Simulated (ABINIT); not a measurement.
Runs of ABINIT 10.8.3 (patched build) on SmSb. It takes space group Fm-3m (No. 225, cubic). Conventional cell: a = 6.268 Å, b = 6.268 Å, c = 6.268 Å, α = 90.00°, β = 90.00°, γ = 90.00°. Sm (site symmetry m-3m) has 6 Sb at 3.13 Å as nearest neighbours. Sb (site symmetry m-3m) is surrounded by 6 Sm at 3.13 Å. 

| level | potentials or basis | k mesh | mesh quality | gap on the mesh (eV) | pressure (GPa) | moment (μB) |
| --- | --- | --- | --- | --- | --- | --- |
| LDA | JTH PAW LDA v2.0 | 6 × 6 × 6 | not flagged | none | -1.1 | 5.40 |
| PBEsol | JTH PAW PBE v2.0 | 4 × 4 × 4 | coarse | none | 0.8 | (a) |
| PBEsol | JTH PAW PBE v2.0 | 3 × 3 × 3 | coarse | none | 1.2 | 5.40 |
| LDA | JTH PAW LDA v2.0 | 3 × 3 × 3 | coarse | none | -0.5 | (c) |
| LDA | JTH PAW LDA v2.0 | 4 × 4 × 4 | coarse | none | (b) | 5.46 |

Alike in all rows: task single point; spin collinear, ferromagnetic start; cell as given; cutoff (eV) 680; smearing fermi-dirac 0.05 eV.

Question: Estimate the missing entries.

Answer: (a) 5.44; (b) -1.0; (c) 5.42.

Caveats: some runs use coarse meshes; the magnetic or orbital state may not be the lowest; spin-orbit coupling is left out, which moves the levels of the heavy elements; without U or exact exchange the f levels are misplaced, which can close gaps and shift moments and volumes; the PAW data sets were made with another functional, which shifts forces and pressure a little (some runs).

A k mesh can miss the band edges, and the runs leave out spin-orbit coupling on Sb, Sm.

A gap of «none» marks a metal or a gap under the smearing width.

Runs at the PBE level aren't shown here.

Wall times with 2 atoms in the input: LDA single point (3 runs), 58 s to 2.6 min each; PBEsol single point (2 runs), 70 s to 2.2 min each. They ran on one thread of Arm Neoverse V2. Launch command: `abinit run.abi > log 2>&1`. This isn't a like-for-like benchmark. The hosts were shared with other jobs.
